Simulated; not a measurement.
# How far is PAW off for LiAg?

```yaml
crystal:
  lattice:
    - [3.12274, 0.00000, 0.00000]
    - [0.00000, 3.12274, 0.00000]
    - [0.00000, 0.00000, 3.12274]
  atoms:
    - { symbol: Li, position: [0.50000, 0.50000, 0.50000] }
    - { symbol: Ag, position: [0.00000, 0.00000, 0.00000] }
```

Atoms are numbered in the order listed.

Structure from Materials Project entry mp-2426 (possibly hypothetical), not relaxed further.

Levels of theory: DFT, LDA, PAW with the program's default frozen-core files, scalar-relativistic; DFT, LDA, all-electron PAW with datasets made for the crystal, scalar-relativistic; DFT, LDA, all-electron LAPW, scalar-relativistic.

For PAW: a Γ-centred 12×12×12 k mesh, Fermi–Dirac smearing of 0.05 eV, cutoff 420 eV, no spin polarisation; the PAW files were made with PBE, and the program remakes their frozen cores for this functional. The crystal-made all-electron datasets (AE datasets) take a cutoff of 260 eV at this cell. LAPW targets a basis error of 1 meV/atom. The runs share mesh, smearing and spin set-up. Plane-wave (PAW) pressures include the program's estimate of the Pulay term.

Stress and pressure are positive in compression.

Levels count from the Fermi level.

```tsv
quantity	PAW	AE datasets	LAPW
pressure (GPa)	-3.75	-3.75	-3.75
highest filled level at Γ (eV)	-3.945	-3.946	-3.946
lowest empty level at Γ (eV)	6.874	6.872	6.872
highest filled level at M (eV)	-3.447	-3.446	-3.446
lowest empty level at M (eV)	0.022	0.021	0.021
highest filled level at R (eV)	-3.416	-3.416	-3.416
lowest empty level at R (eV)	4.369	4.364	4.364
```

PAW's pressure differs from the LAPW value by about 0.01 GPa or less.

Cost: 3 timed runs behind this (inputs of 2 atoms) took 9.1 to 14 s of wall time each, on one thread (processor not recorded). The program was a development build.
